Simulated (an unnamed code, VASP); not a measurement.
## CaO2: VASP beside the unnamed code

```xyz
3
Lattice="-1.6617 1.6617 3.4018 1.6617 -1.6617 3.4018 1.6617 1.6617 -3.4018" Properties=species:S:1:pos:R:3 pbc="T T T"
Ca    0.0000    0.0000    3.4018
O     0.0000    0.0000    0.7623
O     0.0000    0.0000    6.0412
```

Change from the starting cell: volume scaled by 1.04.

Alike in both runs: task single point; functional PBE; k mesh 11 × 11 × 11; occupations fermi-dirac, width 0.05 eV; no spin polarisation.

```csv
,VASP,unnamed code
version,VASP 6.6.1,unnamed code
potentials or method,"VASP PAW PBE potentials, release 64 (Ca_sv, O)",unnamed-code PAW
plane-wave cutoff (eV),520,420
valence electrons in the cell,22,22
```

|  | VASP | unnamed code | unnamed code less VASP |
| --- | --- | --- | --- |
| gap on the k mesh at the Fermi level (eV) | 2.72 | 2.75 | +0.030 |
| least direct gap on the mesh (eV) | 2.86 | 2.89 | +0.030 |
| pressure (GPa) | -0.8 | -1.5 | -0.66 |
| largest component of the traceless stress (GPa) | 0.82 | 0.55 | -0.278 |
| rms of the force components (eV/Å) | 0.125 | 0.202 | +0.0770 |

Atom by atom the forces differ by 0.077 eV/Å (rms over components). With one functional, cell and mesh, what is left measures potentials, basis and numerics.

Caveats: an odd mesh through Γ misses points on the zone boundary, where band edges often lie (VASP); odd divisions of the mesh miss points on the zone boundary, where band edges often lie, so the gap on the mesh can be too wide (unnamed code); the pressure holds a Pulay correction of +0.7 GPa for the finite cutoff (unnamed code).

Run times:

- unnamed code: 2 s of wall time on 2 threads of an Arm Neoverse V1, started by `dft run input.yaml --threads 2 --pin off --max-ram 5120MiB --backend cpu --events-out ev --progress --plain --runs-dir out`.

Each time is that of a single run on a shared host, so it is rough. A time includes anything else that the run computed. The unnamed code was a development build. These times show the scale of the cost.
